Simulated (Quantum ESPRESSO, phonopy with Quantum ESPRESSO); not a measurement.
# SiC (F-43m): a volume series of phonon spectra

Aim: how the vibrations of SiC shift with volume, and the expansion that follows.

Method: DFT PBE+D3(BJ), scalar-relativistic, plane waves, GBRV ultrasoft pseudopotentials, in Quantum ESPRESSO 7.5.

**Measured values to reproduce.**

For SiC, 3C polytype (zincblende) (single crystals from silicon oxide and carbon black reaction at 2800 K, annealed in air), “On melting of silicon carbide under pressure” (2012, arxiv:1210.3244) quotes earlier work: lattice constant a (a of cubic 3C-SiC starting crystals) 4.357 Å [Starting-material characterisation; no method, uncertainty or temperature given].

“The effects of helium, strontium, and silver triple ions implanted into SiC” (2023, pmc:10585298) reports for SiC, zincblende 3C (polycrystalline, some 6H present), by Raman spectroscopy, 532 nm (un-implanted polycrystalline wafer, mainly 3C with some 6H): Raman mode (TO, upper component of the split transverse peak) about 794.3 cm⁻¹ [polycrystalline mixed 3C/6H wafer; TO peak is split, unlike ideal 3C].

“Optical properties of silicon carbide for astrophysical applications I. New laboratory infrared reflectance spectra and optical constants” (2008, arxiv:0803.1210) reports for SiC, 3C (zinc blende), by FTIR reflectance, classical dispersion analysis (high-purity CVD 3C-SiC wafer, 292 K): infrared mode (TO at Gamma) about 797.5 cm⁻¹ [TO position from reflectance band and dispersion fit; imperfect surface polish].

Most raw output is cut from this account.

**1. Starting point**

The structure is cubic, space group F-43m (No. 216). Conventional cell: a = 4.358 Å, b = 4.358 Å, c = 4.358 Å, α = 90.00°, β = 90.00°, γ = 90.00°. Si has 4 C at 1.89 Å nearest. Nearest to C lie 4 Si at 1.89 Å. Farther neighbours are not listed.

**2. A first coarse run**

A cheap single point shows whether the cell is a metal or an insulator and how far it is from rest; that sets the k-mesh and the occupations of what follows.

Contents of probe.in:

```
&control
   calculation = 'scf'
   prefix = 'x'
   outdir = './tmp'
   pseudo_dir = './pseudo'
   tprnfor = .true.
   tstress = .true.
   verbosity = 'high'
/
&system
   ibrav = 0
   nat = 2
   ntyp = 2
   ecutwfc = 45.0
   ecutrho = 270.0
   occupations = 'smearing'
   smearing = 'gaussian'
   degauss = 0.01
   vdw_corr = 'grimme-d3'
   dftd3_version = 4
   dftd3_threebody = .false.
/
&electrons
   conv_thr = 1.0d-07
   mixing_beta = 0.7
   electron_maxstep = 100
/
ATOMIC_SPECIES
 Si     28.0850  Si.upf
 C      12.0110  C.upf
CELL_PARAMETERS angstrom
     0.000000000    2.179000000    2.179000000
     2.179000000    0.000000000    2.179000000
     2.179000000    2.179000000    0.000000000
ATOMIC_POSITIONS crystal
 Si     0.000000000   0.000000000   0.000000000
 C      0.250000000   0.250000000   0.250000000
K_POINTS automatic
 8 8 8 0 0 0
```

Started as:

```console
$ OMP_NUM_THREADS=1 mpirun -n 8 pw.x -nk 8 -in probe.in > probe.out
```

Run time: 1.4 s. Hardware: 8 MPI ranks of Arm Neoverse V2, shared host.

This step gave:

```
volume per atom   : 10.35 Å³
pressure          : -1.624 GPa
gap on the k-mesh : 1.369 eV
```

The start is under -1.6 GPa at this level and looks like an insulator or semiconductor on this mesh.

**3. Finding the static equilibrium**

The vibrations must be taken about the equilibrium of this functional, not about the starting cell, so the structure is relaxed.

Contents of relax.in:

```
&control
   calculation = 'vc-relax'
   prefix = 'x'
   outdir = './tmp'
   pseudo_dir = './pseudo'
   tprnfor = .true.
   tstress = .true.
   forc_conv_thr = 2.0d-05
   etot_conv_thr = 1.0d-07
   nstep = 40
/
&system
   ibrav = 0
   nat = 2
   ntyp = 2
   ecutwfc = 45.0
   ecutrho = 270.0
   occupations = 'fixed'
   nbnd = 6
   vdw_corr = 'grimme-d3'
   dftd3_version = 4
   dftd3_threebody = .false.
/
&electrons
   conv_thr = 1.0d-11
   mixing_beta = 0.7
   electron_maxstep = 100
/
&ions
/
&cell
   press_conv_thr = 0.1
/
ATOMIC_SPECIES
 Si     28.0850  Si.upf
 C      12.0110  C.upf
CELL_PARAMETERS angstrom
     0.000000000    2.179000000    2.179000000
     2.179000000    0.000000000    2.179000000
     2.179000000    2.179000000    0.000000000
ATOMIC_POSITIONS crystal
 Si     0.000000000   0.000000000   0.000000000
 C      0.250000000   0.250000000   0.250000000
K_POINTS automatic
 10 10 10 0 0 0
```

Started as:

```console
$ OMP_NUM_THREADS=1 mpirun -n 8 pw.x -nk 8 -in relax.in > relax.out
```

Elapsed: 4.2 s, on 8 MPI ranks; 32 s of CPU time.

Relaxation path:

| step | energy less that of the first step (eV) | largest force (eV/Å) | volume (Å³) |
| --- | --- | --- | --- |
| 1 | 0.0000 | 0.0000 | 20.69 |
| 2 | -0.0008 | 0.0000 | 20.52 |
| 3 | -0.0008 | 0.0000 | 20.54 |
| 4 | -0.0008 | 0.0000 | 20.54 |
| 5 | -0.0007 | 0.0000 | 20.54 |

| conventional cell, symmetrised | before | after | change |
| --- | --- | --- | --- |
| a (Å) | 4.358 | 4.347 | -0.3 % |
| b (Å) | 4.358 | 4.347 | -0.3 % |
| c (Å) | 4.358 | 4.347 | -0.3 % |
| volume (Å³/atom) | 10.35 | 10.27 | -0.8 % |

The relaxed structure:

```
CELL_PARAMETERS angstrom
0.00000 2.17354 2.17354
2.17354 0.00000 2.17354
2.17354 2.17354 0.00000
ATOMIC_POSITIONS crystal
Si 0.00000 0.00000 0.00000
C 0.25000 0.25000 0.25000
```

This step gave:

```
volume per atom   : 10.27 Å³
pressure          : -0.003000 GPa
gap on the k-mesh : 1.363 eV
```

After the last step pw.x solved the final cell once more on a basis chosen for it, which moves the energy without moving the atoms.

**4. Ground state at this cell**

A tight ground state at this cell gives the energy of this member; its pressure is the stress at this cutoff, which can carry an offset from the finite basis.

Contents of scf.in:

```
&control
   calculation = 'scf'
   prefix = 'x'
   outdir = './tmp'
   pseudo_dir = './pseudo'
   tprnfor = .true.
   tstress = .true.
/
&system
   ibrav = 0
   nat = 2
   ntyp = 2
   ecutwfc = 45.0
   ecutrho = 270.0
   occupations = 'fixed'
   nbnd = 6
   vdw_corr = 'grimme-d3'
   dftd3_version = 4
   dftd3_threebody = .false.
/
&electrons
   conv_thr = 1.0d-12
   mixing_beta = 0.7
   electron_maxstep = 100
/
ATOMIC_SPECIES
 Si     28.0850  Si.upf
 C      12.0110  C.upf
CELL_PARAMETERS angstrom
     0.000000000    2.173538233    2.173538233
     2.173538233    0.000000000    2.173538233
     2.173538233    2.173538233    0.000000000
ATOMIC_POSITIONS crystal
 Si     0.000000000   0.000000000   0.000000000
 C      0.250000000   0.250000000   0.250000000
K_POINTS automatic
 12 12 12 0 0 0
```

Started as:

```console
$ OMP_NUM_THREADS=1 mpirun -n 8 pw.x -nk 8 -in scf.in > scf.out
```

The job ended after 2.1 s (8 MPI ranks).

Numbers from this step:

| Item | Value |
| --- | --- |
| pressure | -0.004 GPa |

On a basis chosen for the relaxed cell the pressure is -0.004 GPa, small enough for phonons.

**5. Ph1.000 field d3hess**

Contents of d3hess.in:

```
&input
   prefix = 'x'
   outdir = './tmp'
   step = 0.001
/
```

Started as:

```console
$ d3hess.x -in d3hess.in > d3hess.out
```

Elapsed: 2.6 s, on 1 thread.

**6. Zone-centre response**

In a polar crystal the Born charges and ε∞ give the long-range dipole term that a finite supercell misses. They are those of this k-mesh and were not tested on a denser one; where the gap is small they converge slowly, and the LO modes with them.

Contents of ph.in:

```
phonons
&inputph
   prefix = 'x'
   outdir = './tmp'
   fildyn = 'x.dyn'
   tr2_ph = 1.0d-18
   epsil = .true.
/
0.000000000 0.000000000 0.000000000
```

scf.in is that of step 4.

Started as:

```console
$ OMP_NUM_THREADS=1 mpirun -n 8 ph.x -nk 8 -in ph.in > ph.out
```

Run time: 15 s. Hardware: 8 MPI ranks.

Numbers from this step:

- Γ frequencies: 2.18, 2.18, 2.18, 795.1, 795.1, 795.1 cm⁻¹ (negative: imaginary)
- Γ symmetry: T_2 G_15 P_4 I+R, T_2 G_15 P_4 I+R, T_2 G_15 P_4 I+R, T_2 G_15 P_4 I+R, T_2 G_15 P_4 I+R, T_2 G_15 P_4 I+R

ε∞:

```
6.93 0.00 0.00
0.00 6.93 0.00
0.00 0.00 6.93
```

Born charge (rows field, columns displacement), before the sum rule (e), principal values of the symmetric part by kind of site:

| atom | atoms with these values | low | middle | high | mean |
| --- | --- | --- | --- | --- | --- |
| Si1 | 1 | 2.72 | 2.72 | 2.72 | 2.72 |
| C2 | 1 | -2.73 | -2.73 | -2.73 | -2.73 |

In full for Si1:

```
2.72 0.00 0.00
0.00 2.72 0.00
0.00 0.00 2.72
```

The Born charges sum to zero within 0.0022 e; the rest is removed before use. Acoustic frequencies in this log differ from zero by the error of the sum rule, which ph.x does not impose.

**7. A displaced supercell**

One atom (for the harmonic constants) or a pair of atoms (for the cubic ones) is moved by a few hundredths of an ångström; the forces on all atoms give a column of force constants. The threshold is tight because the forces are small.

System of this step: SiC. The cell holds 54 atoms: 27 Si and 27 C. Its edges and angles: a = 9.222 Å, b = 9.222 Å, c = 9.222 Å, α = 60.0°, β = 60.0°, γ = 60.0°. It derives from SiC, repeated 3×3×3.

Contents of disp-00002.in:

```
&control
   calculation = 'scf'
   prefix = 'x'
   outdir = './tmp'
   pseudo_dir = './pseudo'
   tprnfor = .true.
   disk_io = 'none'
/
&system
   ibrav = 0
   nat = 54
   ntyp = 2
   ecutwfc = 45.0
   ecutrho = 270.0
   occupations = 'fixed'
   nbnd = 110
   vdw_corr = 'grimme-d3'
   dftd3_version = 4
   dftd3_threebody = .false.
/
&electrons
   conv_thr = 1.0d-11
   mixing_beta = 0.7
   electron_maxstep = 100
/
ATOMIC_SPECIES
 Si     28.0850  Si.upf
 C      12.0110  C.upf
CELL_PARAMETERS angstrom
     0.000000000    6.520614699    6.520614699
     6.520614699    0.000000000    6.520614699
     6.520614699    6.520614699    0.000000000
ATOMIC_POSITIONS crystal
 Si     0.000000000   0.000000000   0.000000000
 Si     0.333333333   0.000000000   0.000000000
 Si     0.666666667   0.000000000   0.000000000
 Si     0.000000000   0.333333333   0.000000000
 Si     0.333333333   0.333333333   0.000000000
 Si     0.666666667   0.333333333   0.000000000
 Si     0.000000000   0.666666667   0.000000000
 Si     0.333333333   0.666666667   0.000000000
[... 42 atom lines left out ...]
 C      0.750000000   0.416666667   0.750000000
 C      0.083333333   0.750000000   0.750000000
 C      0.416666667   0.750000000   0.750000000
 C      0.750000000   0.750000000   0.750000000
K_POINTS automatic
 3 3 3 0 0 0
```

Started as:

```console
$ OMP_NUM_THREADS=1 mpirun -n 4 pw.x -nk 4 -in disp-00002.in > disp-00002.out
```

The job ended after 9.7 min (4 MPI ranks; 39 min of CPU time).

Numbers from this step:

```yaml
gap_on_the_k_mesh: 1.505 eV
```

Force (size) by element, in eV/Å:

| element | atoms | mean | spread (r.m.s.) | least | largest |
| --- | --- | --- | --- | --- | --- |
| Si | 27 | 0.022 | 0.045 | 0.001 | 0.181 |
| C | 27 | 0.028 | 0.092 | 0.001 | 0.494 |

The atoms with the largest values:

| atom | x, y, z (Å) | force (eV/Å) |
| --- | --- | --- |
| C28 | 1.09, 1.10, 1.10 | 0.014, -0.349, -0.349 |
| Si2 | 0.00, 2.17, 2.17 | -0.078, 0.116, 0.116 |
| Si1 | 0.00, 0.00, 0.00 | 0.066, 0.106, 0.106 |
| Si4 | 2.17, 0.00, 2.17 | -0.001, 0.039, 0.038 |
| Si10 | 2.17, 2.17, 0.00 | -0.001, 0.038, 0.039 |
| C29 | 1.09, 3.26, 3.26 | -0.010, 0.027, 0.027 |
| C30 | 1.09, 5.43, 5.43 | 0.010, 0.027, 0.027 |
| C31 | 3.26, 1.09, 3.26 | 0.021, -0.011, 0.016 |

At this level the gap is 1.51 eV on the k-mesh of the self-consistent run, which can miss the band edges.

**8. A displaced supercell**

disp-00001.in, as its differences from disp-00002.in of step 7:

```diff
@@ -33,3 +33,3 @@
 ATOMIC_POSITIONS crystal
- Si     0.000000000   0.000000000   0.000000000
+ Si     0.002168835   0.000000000   0.000000000
  Si     0.333333333   0.000000000   0.000000000
@@ -60,3 +60,3 @@
  Si     0.666666667   0.666666667   0.666666667
- C      0.085502168   0.083333333   0.083333333
+ C      0.083333333   0.083333333   0.083333333
  C      0.416666667   0.083333333   0.083333333
```

Started as:

```console
$ OMP_NUM_THREADS=1 mpirun -n 4 pw.x -nk 4 -in disp-00001.in > disp-00001.out
```

Run time: 9.8 min. Hardware: 4 MPI ranks.

**9. Phonons, V/V0 1**

This step: DFT PBE+D3(BJ), scalar-relativistic, plane waves, GBRV ultrasoft pseudopotentials (phonopy with Quantum ESPRESSO 4.10.0 / 7.5).

Run time: 9.8 min. Hardware: 8 threads; 78 min of CPU time.

This step gave:

```yaml
point_group: -43m
highest_frequency: 968.3 cm⁻¹
debye_temperature_from_the_second_moment: 1185 K
lowest_frequency_on_the_path: 0 cm⁻¹
zero_point_energy: 0.2212 eV/cell
gamma_frequencies: 0, 0, 0, 795.3, 795.3, 795.3 cm⁻¹ (negative: imaginary)
```

Phonopy, LO-TO term from ph.x's tensors. The phonon branches at the labelled points (cm⁻¹):

| point | branch 1 | branch 2 | branch 3 | branch 4 | branch 5 | branch 6 |
| --- | --- | --- | --- | --- | --- | --- |
| Γ | 0 | 0 | 0 | 795 | 795 | 968 |
| halfway | 267 | 267 | 402 | 779 | 779 | 917 |
| X | 368 | 368 | 624 | 770 | 770 | 849 |
| halfway | 364 | 392 | 607 | 767 | 769 | 850 |
| U | 350 | 442 | 567 | 762 | 762 | 857 |
| jump to K | 350 | 442 | 567 | 762 | 762 | 857 |
| halfway | 214 | 312 | 426 | 776 | 792 | 893 |
| Γ | 0 | 0 | 0 | 795 | 795 | 968 |
| halfway | 188 | 188 | 407 | 782 | 782 | 918 |
| L | 266 | 266 | 608 | 769 | 769 | 844 |
| halfway | 320 | 390 | 566 | 766 | 766 | 853 |
| W | 394 | 435 | 551 | 752 | 776 | 853 |
| halfway | 381 | 395 | 593 | 762 | 773 | 851 |
| X | 368 | 368 | 624 | 770 | 770 | 849 |

Harmonic. Thermo, by row:

| T (K) | F_vib (meV/atom) | S (J/mol-atom/K) | C_V (J/mol-atom/K) |
| --- | --- | --- | --- |
| 0 | 110.6 | 0 | 0 |
| 50 | 110.6 | 0.085 | 0.29 |
| 100 | 110.4 | 0.804 | 2.308 |
| 150 | 109.6 | 2.285 | 5.243 |
| 200 | 108 | 4.209 | 8.27 |
| 250 | 105.2 | 6.363 | 11.08 |
| 300 | 101.3 | 8.602 | 13.48 |
| 350 | 96.32 | 10.83 | 15.46 |
| 400 | 90.14 | 13.01 | 17.04 |
| 450 | 82.85 | 15.09 | 18.3 |
| 500 | 74.51 | 17.07 | 19.31 |
| 550 | 65.18 | 18.95 | 20.12 |
| 600 | 54.89 | 20.73 | 20.78 |
| 650 | 43.71 | 22.42 | 21.32 |
| 700 | 31.67 | 24.01 | 21.76 |
| 750 | 18.84 | 25.53 | 22.13 |
| 800 | 5.23 | 26.96 | 22.44 |
| 850 | -9.1 | 28.33 | 22.7 |
| 900 | -24.12 | 29.64 | 22.93 |
| 950 | -39.81 | 30.88 | 23.12 |
| 1000 | -56.12 | 32.07 | 23.29 |

The modes has structure finer than the step of the table below, so its rows give means over 25 cm⁻¹, whole bins alone (the curve runs from -10 to 1005 cm⁻¹). Peaks (cm⁻¹: height): C 769.0: 0.0567, 858.4: 0.0279; Si 353.9: 0.0104, 551.9: 0.0121, 775.3: 0.0135, 858.4: 0.0025.

Phonopy on the run's constants, 21x21x21 mesh, Gaussian sigma 7.3 cm⁻¹. The modes by wavenumber; means over each step; values in 1/cm⁻¹/cell:

| wavenumber (cm⁻¹) | C | Si |
| --- | --- | --- |
| 25 | 7.9e-6 | 1.9e-5 |
| 50 | 3.6e-5 | 8.7e-5 |
| 75 | 1.0e-4 | 2.4e-4 |
| 100 | 1.4e-4 | 3.2e-4 |
| 125 | 2.6e-4 | 6.4e-4 |
| 150 | 3.8e-4 | 9.3e-4 |
| 175 | 5.1e-4 | 0.00129 |
| 200 | 7.5e-4 | 0.00195 |
| 225 | 9.9e-4 | 0.00270 |
| 250 | 0.00149 | 0.00430 |
| 275 | 0.00211 | 0.00657 |
| 300 | 0.00223 | 0.00757 |
| 325 | 0.00226 | 0.00862 |
| 350 | 0.00221 | 0.00998 |
| 375 | 0.00166 | 0.00868 |
| 400 | 0.00114 | 0.00604 |
| 425 | 0.00106 | 0.00600 |
| 450 | 7.2e-4 | 0.00379 |
| 475 | 4.7e-4 | 0.00184 |
| 500 | 5.7e-4 | 0.00263 |
| 525 | 6.9e-4 | 0.00511 |
| 550 | 6.9e-4 | 0.0105 |
| 575 | 3.1e-4 | 0.00640 |
| 600 | 7.6e-5 | 0.00252 |
| 625 | 6.4e-6 | 3.6e-4 |
| 650 | 0 | 2.3e-6 |
| 675 | 0 | 0 |
| 700 | 0 | 0 |
| 725 | 3.2e-5 | 2.3e-6 |
| 750 | 0.0120 | 0.00203 |
| 775 | 0.0450 | 0.0113 |
| 800 | 0.00710 | 0.00242 |
| 825 | 4.9e-4 | 3.3e-5 |
| 850 | 0.0177 | 0.00145 |
| 875 | 0.0100 | 0.00144 |
| 900 | 0.00339 | 9.6e-4 |
| 925 | 0.00202 | 7.3e-4 |
| 950 | 0.00105 | 4.2e-4 |
| 975 | 1.5e-4 | 6.4e-5 |

No LO-TO term. The modes at Γ (shares of kinetic energy by element, %):

| mode | frequency (cm⁻¹) | symmetry | Si % | C % |
| --- | --- | --- | --- | --- |
| 1 | 0.0 | T2 | 70 | 30 |
| 2 | 0.0 | T2 | 70 | 30 |
| 3 | 0.0 | T2 | 70 | 30 |
| 4 | 795.3 | T2 | 30 | 70 |
| 5 | 795.3 | T2 | 30 | 70 |
| 6 | 795.3 | T2 | 30 | 70 |

Displacements in mode 4 (795.3 cm⁻¹), the largest set to 1:
```
Si1  0.00  0.21 -0.43
C2   0.00 -0.49  1.00
```

No mode is imaginary beyond numerical noise along the path.

The time given is that of the 2 pw.x runs on displaced cells behind this step.

The supercell is 7.5 Å across at its narrowest and was not tested against a larger one: only its own wavevectors are exact, and acoustic branches between them, with the entropy at low temperature, can be off.

**10. Ground state at this cell, V/V0 1.015**

This step: DFT PBE+D3(BJ), scalar-relativistic, plane waves, GBRV ultrasoft pseudopotentials (Quantum ESPRESSO 7.5).

System of this step: SiC. The structure is cubic, space group F-43m (No. 216). The conventional cell has a = 4.369 Å, b = 4.369 Å, c = 4.369 Å, α = 90.00°, β = 90.00°, γ = 90.00°. Nearest to Si lie 4 C at 1.89 Å. C has 4 Si at 1.89 Å nearest. Farther neighbours are not listed.

Edit scf.in of step 6 so:

```diff
@@ -29,5 +29,5 @@
 CELL_PARAMETERS angstrom
-     0.000000000    2.173538233    2.173538233
-     2.173538233    0.000000000    2.173538233
-     2.173538233    2.173538233    0.000000000
+     0.000000000    2.184352034    2.184352034
+     2.184352034    0.000000000    2.184352034
+     2.184352034    2.184352034    0.000000000
 ATOMIC_POSITIONS crystal
```

Started as:

```console
$ OMP_NUM_THREADS=1 mpirun -n 8 pw.x -nk 8 -in scf.in > scf.out
```

Wall time 2.1 s (8 MPI ranks); 16 s of CPU time.

At this level the gap is 1.38 eV on the k-mesh of the self-consistent run, which can miss the band edges.

**11. Ph1.015 field d3hess**

d3hess.in is that of step 5.

Started as:

```console
$ d3hess.x -in d3hess.in > d3hess.out
```

Elapsed: 2.4 s, on 1 thread.

**12. Born charges and dielectric tensor**

ph.in is that of step 6.

scf.in is that of step 10.

Started as:

```console
$ OMP_NUM_THREADS=1 mpirun -n 8 ph.x -nk 8 -in ph.in > ph.out
```

Wall time 14 s (8 MPI ranks).

The Born charges sum to zero within 0.0021 e; the rest is removed before use. Acoustic frequencies in this log differ from zero by the error of the sum rule, which ph.x does not impose.

**13. A displaced supercell**

System of this step: SiC. The cell holds 54 atoms: 27 Si and 27 C. Cell: a = 9.267 Å, b = 9.267 Å, c = 9.267 Å, α = 60.0°, β = 60.0°, γ = 60.0°. It derives from SiC, repeated 3×3×3.

Edit disp-00001.in of step 8 so:

```diff
@@ -29,7 +29,7 @@
 CELL_PARAMETERS angstrom
-     0.000000000    6.520614699    6.520614699
-     6.520614699    0.000000000    6.520614699
-     6.520614699    6.520614699    0.000000000
+     0.000000000    6.553056102    6.553056102
+     6.553056102    0.000000000    6.553056102
+     6.553056102    6.553056102    0.000000000
 ATOMIC_POSITIONS crystal
- Si     0.002168835   0.000000000   0.000000000
+ Si     0.002158098   0.000000000   0.000000000
  Si     0.333333333   0.000000000   0.000000000
```

Started as:

```console
$ OMP_NUM_THREADS=1 mpirun -n 4 pw.x -nk 4 -in disp-00001.in > disp-00001.out
```

Elapsed: 9 min, on 4 MPI ranks; 36 min of CPU time.

**14. Lattice dynamics at this volume, V/V0 1.015**

This step: DFT PBE+D3(BJ), scalar-relativistic, plane waves, GBRV ultrasoft pseudopotentials (phonopy with Quantum ESPRESSO 4.10.0 / 7.5).

Wall time 9.2 min (8 threads).

No mode is imaginary beyond numerical noise along the path. The highest zone-centre mode (no LO–TO term) moved by -1.7 % for a volume change of +1.5 %.

The time given is that of the 2 pw.x runs on displaced cells behind this step.

**15. Ground state at this cell, V/V0 0.985**

This step: DFT PBE+D3(BJ), scalar-relativistic, plane waves, GBRV ultrasoft pseudopotentials (Quantum ESPRESSO 7.5).

System of this step: SiC. Symmetry: F-43m, No. 216, cubic system. The conventional cell has a = 4.325 Å, b = 4.325 Å, c = 4.325 Å, α = 90.00°, β = 90.00°, γ = 90.00°. Nearest to Si lie 4 C at 1.87 Å. Nearest to C lie 4 Si at 1.87 Å. Farther neighbours are not listed.

Edit scf.in of step 12 so:

```diff
@@ -29,5 +29,5 @@
 CELL_PARAMETERS angstrom
-     0.000000000    2.184352034    2.184352034
-     2.184352034    0.000000000    2.184352034
-     2.184352034    2.184352034    0.000000000
+     0.000000000    2.162615746    2.162615746
+     2.162615746    0.000000000    2.162615746
+     2.162615746    2.162615746    0.000000000
 ATOMIC_POSITIONS crystal
```

Started as:

```console
$ OMP_NUM_THREADS=1 mpirun -n 8 pw.x -nk 8 -in scf.in > scf.out
```

The job ended after 2.3 s (8 MPI ranks; 17 s of CPU time).

The run ends at a pressure of 3.44 GPa.

**16. Ph0.985 field d3hess**

d3hess.in is that of step 11.

Started as:

```console
$ d3hess.x -in d3hess.in > d3hess.out
```

It took 2.6 s on 1 thread.

**17. Zone-centre response**

ph.in is that of step 12.

scf.in is that of step 15.

Started as:

```console
$ OMP_NUM_THREADS=1 mpirun -n 8 ph.x -nk 8 -in ph.in > ph.out
```

The job ended after 14 s (8 MPI ranks).

The Born charges sum to zero within 0.0022 e; the rest is removed before use. Acoustic frequencies in this log differ from zero by the error of the sum rule, which ph.x does not impose.

**18. A displaced supercell**

System of this step: SiC. The cell holds 54 atoms: 27 Si and 27 C. Cell: a = 9.175 Å, b = 9.175 Å, c = 9.175 Å, α = 60.0°, β = 60.0°, γ = 60.0°. It derives from SiC, repeated 3×3×3.

Edit disp-00001.in of step 13 so:

```diff
@@ -29,7 +29,7 @@
 CELL_PARAMETERS angstrom
-     0.000000000    6.553056102    6.553056102
-     6.553056102    0.000000000    6.553056102
-     6.553056102    6.553056102    0.000000000
+     0.000000000    6.487847238    6.487847238
+     6.487847238    0.000000000    6.487847238
+     6.487847238    6.487847238    0.000000000
 ATOMIC_POSITIONS crystal
- Si     0.002158098   0.000000000   0.000000000
+ Si     0.002179789   0.000000000   0.000000000
  Si     0.333333333   0.000000000   0.000000000
```

Started as:

```console
$ OMP_NUM_THREADS=1 mpirun -n 4 pw.x -nk 4 -in disp-00001.in > disp-00001.out
```

The job ended after 9.5 min (4 MPI ranks).

[end of part 1 of 2]

[Logs are printed without paths, hosts, clocks, repeated set-up lines and the standing remarks that a program may print on its own settings, such as how far it seeks lower states.]

[Hosts, paths, dates, database ids (printed as entryN), source tags and the programs' standing remarks are cut or masked in the printed files.]

[A step with changed settings may run another functional than the one named; its input shows which.]

[Of the runs on displaced cells, only some may be shown.]
